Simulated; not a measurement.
## SrH2O2, one structure, two calculations

Cell: a computed structure from the Materials Project (it need not be an observed phase), taken as it stands.

```cif
data_SrH2O2
_symmetry_space_group_name_H-M 'Pnma'
_symmetry_Int_Tables_number 62
_cell_length_a 9.8384
_cell_length_b 3.9130
_cell_length_c 6.0106
_cell_angle_alpha 90.000
_cell_angle_beta 90.000
_cell_angle_gamma 90.000
loop_
_atom_site_label
_atom_site_type_symbol
_atom_site_symmetry_multiplicity
_atom_site_Wyckoff_symbol
_atom_site_fract_x
_atom_site_fract_y
_atom_site_fract_z
Sr Sr 4 c 0.3405 0.7500 0.6024
H5 H 4 c 0.0265 0.7500 0.3713
H9 H 4 c 0.4079 0.2500 0.1849
O13 O 4 c 0.6248 0.7500 0.1269
O17 O 4 c 0.3937 0.2500 0.3457
```

One atom of each set is listed.

First run. The numbers come from a DFT calculation (PBE, plane waves and PAW, scalar-relativistic, 420 eV cutoff, Γ-centred 2×5×4 k-points, Fermi–Dirac smearing 0.02 eV).

```
site  V_zz (10²¹ V/m²)     η
  Sr              2.08  0.33
  H5              4.48  0.01
  H9              3.81  0.07
 O13             13.08  0.08
 O17             11.13  0.03
```

Second run. The same atoms and settings, except that the gradients are read without the response of the frozen cores to their surroundings (frozen_core: stored), which the first run includes.

Q: What does the second run give?

A: 

```
site   V_zz     η  change of V_zz
  Sr   2.04  0.33           -0.04
  H5   4.48  0.01            0.00
  H9   3.81  0.07            0.00
 O13  13.44  0.08           +0.36
 O17  11.45  0.03           +0.32
```

The largest change of V_zz is on O13, from 13.08 to 13.44. In per cent, |V_zz| changes by -2 on Sr, 0 on H, +3 on O (all sites that start above 0.5).

The largest force is 0.3 eV/Å, so the atoms aren't at the calculated equilibrium and relaxing them would move these values. Without spin–orbit coupling (the program notes it for Sr) the gradients can shift by some per cent, and by up to a factor of two, as the program warns.

Cost: two timed runs behind this (inputs of 20 atoms) took 10 s of wall time each, on one thread of AMD EPYC 9R45 (Zen 5). Launch command: `dft run input.yaml --threads 1 --pin off --max-ram 2560MiB --backend cpu --events-out ev --progress --plain --runs-dir out`. The hosts were shared, and the program was a development build.
